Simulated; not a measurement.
## YAs (Fm-3m): phonons

Level of theory: PBEsol, all-electron LAPW, scalar-relativistic.

The cell comes from a PAW relaxation under the same functional.

Command:

```sh
dft run input.yaml --threads 1 --pin off --max-ram 3072MiB --backend cpu --events-out ev --progress --plain --runs-dir out
```

Input:

```yaml
crystal:
  lattice:
    - [0.0, 2.87397604081, 2.87397604081]
    - [2.87397604081, 0.0, 2.87397604081]
    - [2.87397604081, 2.87397604081, 0.0]
  atoms:
    - { symbol: "Y", position: [0.5, 0.5, 0.5] }
    - { symbol: As, position: [0.0, 0.0, 0.0] }
kpoints:
  mp_grid: { grid: [12, 12, 12] }
scf:
  occupations: { method: fermi_dirac, width: 0.1 }
hamiltonian:
  xc: pbesol
  pseudopotentials: { kind: all_electron, lapw: { basis_error: 0.0005 } }
phonons:
  qmesh: [2, 2, 2]
  qpath:
    path:
      - [0.0, 0.0, 0.0]
      - [0.5, 0.0, 0.5]
      - [0.625, 0.25, 0.625]
      - [0.375, 0.375, 0.75]
      - [0.0, 0.0, 0.0]
      - [0.5, 0.5, 0.5]
      - [0.5, 0.25, 0.75]
      - [0.5, 0.0, 0.5]
    npoints: 6
  temperatures: { t_min: 0, t_max: 1000, t_step: 100 }
```

Output (shortened where marked):

```
Warning: RAYON_NUM_THREADS=1 ignored (pool sized by the plan → 1); use --threads N
LAPW: plane waves up to 7.828 Å⁻¹, error target 5.0e-4 eV per atom; small_component_spin mean_spin; As in spheres of 1.402 Å, 23 of its electrons in bands, Dirac shells []; Y in spheres of 1.386 Å, 29 of its electrons in bands, ...
Engine: dft, aarch64-unknown-linux-gnu
Pseudopotentials: kind: all_electron
Pseudopotential: Y, LAPW, valence charge 29, lapw/all_electron/scalar/gaussian/Y, Koelling and Harmon's equation, gaussian nucleus
Pseudopotential: As, LAPW, valence charge 23, lapw/all_electron/scalar/gaussian/As, Koelling and Harmon's equation, gaussian nucleus
Functional definition: PBEsol
  exchange = pbesol_x
  correlation = pbesol_c
Crystal: 4 atoms, lattice volume = 94.953 Å³
Basis set: ecut = 233.489855524783 eV, 775 PW (Γ), FFT grids on a1, a2, −a1+a2+a3, exchange–correlation at level 2
Bands: 64, of which v1, the nominal top of the filled ones, is band 52 counted from 1 (51 counted from 0)
Symmetry: 32 space group operations
k-points: 100 of 864
Non-local potential: Y, projectors of the file, none
Non-local potential: As, projectors of the file, none
Initial density: superposition of atomic densities (chi_scale 0.1, normalization cell, long waves kept (reshape's long-wave potential 0.00 eV rms))
Initial wavefunctions: plane waves of lowest kinetic energy (no species holds an atomic orbital)
Functional: x = pbesol(κ = 0.804, μ = 0.12345679012345678), c = pbesol(β = 0.046)
iter 1 solved again at ethr=1.67e-3 eV; its pass at ethr=1.00e-1 eV (dr2=1.74e0 eV) is discarded
SCF iter   1: F=—  HF=-307100.019069 eV  |F-HF|=—  |Δ(HF+E_count)|=         —  Δρ=3.00e-2  dr2=1.74e0  ethr=1.67e-3  ⟨swp⟩=2.0  Hψ=38913  notcnv=0
preconditioner: auto → Kerker (q_TF=auto, 2.770 Å⁻¹)  [metal: Δε(μ)=0.194 eV  Ē_g=8.960 eV  σ=0.100 eV  W_gap=0.43  n_scr=36 (ndim 8)  ℏωp=15.2 eV  f_vac=0.000  D(μ)=0.28/eV (n_scr^D=0)]
[... 87 lines left out ...]
SCF converged after 11 iterations
Free energy (F): -307099.516580 eV
Harris-Foulkes:  -307099.516580 eV  (|F-HF|=4.66e-10)
Internal energy: -307099.500713 eV  (E = F + TS)
E sigma→0 (E₀):  -307099.508646 eV
Entropy (-TS):   -0.015867 eV (-3.967 meV/atom)
Fermi energy:    12.139309 eV
--- Per-component energies (eV) ---
  E_band       = -9904.818241
  E_kinetic    = 315571.477583
  E_xc         = -10341.945155
  E_electrostatic = -612329.033140  (all electrons and nuclei)
  E_smearing   = -0.015867  (= −TS)
  E_closure    = 0.000000  (closes the sum)
  Σ components = -307099.516580   (vs F -307099.516580, Δ=0.00e0)
  Basis errors (estimates in eV, not in F): energy 1.6e-4 per atom: plane waves 1.5e-4 (8.1e-5 summed), levels above the bands 4.1e-36, relativity 1.1e-8, radial functions 1.6e-5, core shells 6.6e-13; eigenvalues (radial ...
--- Forces (eV/Å), atoms counted from 1 ---
  atom   1  Y      0.00000000     0.00000000     0.00000000
  atom   2  As     0.00000000     0.00000000    -0.00000000
  atom   3  Y     -0.00000000    -0.00000000     0.00000000
  atom   4  As    -0.00000000    -0.00000000     0.00000000
  max |Σ_I F_I| component: 5.01e-31 eV/Å
--- Phonons: 4 displaced members + 2 references (amplitude of the first 0.01 Å, Σ member SCF iterations 35) ---
  ASR residual: 3.659e-4 → 0.000e0 eV/Å²; symmetrization residual: 5.044e-4 eV/Å²
  largest component of a force at the reference: 4.4e-31 eV/Å
  ASR residual per site (eV/Å²): 3.66e-4 2.81e-4
  Γ frequencies (cm⁻¹): 0.00 0.00 0.00 189.17 189.17 189.17
--- Phonons (by wavevector): 3 wavevectors in 2 supercells ---
  supercell 1 (2 cells, vectors [1, 0, 0], [0, 1, -1], [0, 0, 2] in multiples of the cell's): 2 displaced members by 0.01 Å; free energy -307099.516580 eV; taken off its force constants: by the sum rule 3.7e-4, by the ...
  symmetry images taken by strict's conditions (phonons.symmetry_images: auto; settled by no image being taken that strict refuses)
  supercell 2 (2 cells, vectors [1, 0, 0], [0, 1, 0], [0, 0, 2] in multiples of the cell's): 2 displaced members by 0.01 Å; free energy -307099.516580 eV; taken off its force constants: by the sum rule 1.9e-5, by the ...
  symmetry images taken by strict's conditions (phonons.symmetry_images: auto; settled by no image being taken that strict refuses)
  q = [0.0000, 0.0000, 0.0000] (star 1, supercell 1; hermiticity 0.00e0, symmetrization 8.68e-5): -0.00 -0.00 0.00 189.17 189.17 189.17
  q = [0.0000, 0.0000, -0.5000] (star 4, supercell 2; hermiticity 9.41e-17, symmetrization 7.65e-16): 134.84 134.84 161.41 161.41 192.32 205.92
  q = [0.0000, -0.5000, -0.5000] (star 3, supercell 1; hermiticity 1.62e-16, symmetrization 5.20e-16): 94.21 94.21 120.09 183.55 183.55 202.05
  joined force constants: q→R imaginary residual 3.05e-17
  density of states and harmonic sums: on the 20×20×20 q-mesh, interpolated from the force constants of a 2×2×2 supercell (no non-analytic term)
  largest difference from the sums on the solved wave vectors: F 7.21e-2 eV, S 1.04e-4 and C_V 3.23e-5 eV/K
```

The run converged.

**Phonons on the q mesh**

Harmonic phonons of a crystal by Kohn-Sham DFT at the given cell, standard atomic masses, acoustic sum rule imposed; negative wavenumbers are unstable modes; one row a degenerate set, branches counted upwards.

```
Unstable phonons : no
```

```tsv
point	q a (r.l.u.)	q b (r.l.u.)	q c (r.l.u.)	branch	phonon wavenumber (cm⁻¹)	degeneracy
Gamma	0	0	0	4	189.2	3
L	0.5	0	0	1	134.8	2
L	0.5	0	0	3	161.4	2
L	0.5	0	0	5	192.3	1
L	0.5	0	0	6	205.9	1
X	0.5	0.5	0	1	94.2	2
X	0.5	0.5	0	3	120.1	1
X	0.5	0.5	0	4	183.6	2
X	0.5	0.5	0	6	202	1
```

**Harmonic thermodynamics**

Sums over wave vectors interpolated from the q mesh.

- Zero point energy: 28.52 meV/atom

```tsv
temperature (K)	phonon heat capacity (k_B/atom)	phonon entropy (k_B/atom)	phonon free energy (meV/atom)
100	2.021	1.301	24.79
200	2.7	2.975	5.87
300	2.861	4.106	-24.92
400	2.92	4.938	-64.05
500	2.949	5.593	-109.5
600	2.964	6.132	-160.1
700	2.974	6.59	-215
800	2.98	6.988	-273.5
900	2.984	7.339	-335.3
1000	2.987	7.653	-399.9
```

**Zone-centre phonons**

Optical zone-centre levels upwards with Mulliken labels, activity, and the element with most of the kinetic energy.

| Quantity | Value |
| --- | --- |
| Point group | m-3m |

```tsv
number	phonon wavenumber (cm⁻¹)	label	infrared	raman	lead element
1	189.2	T1u	yes	no	As
```

Limits of these numbers: responses of metals move with mesh and smearing; coarse q mesh; activity by symmetry alone, a metal screens infrared modes.

Time and hardware: 42 min on 1 thread of Arm Neoverse V1, with other jobs on the host, peak memory 2.2 GiB.
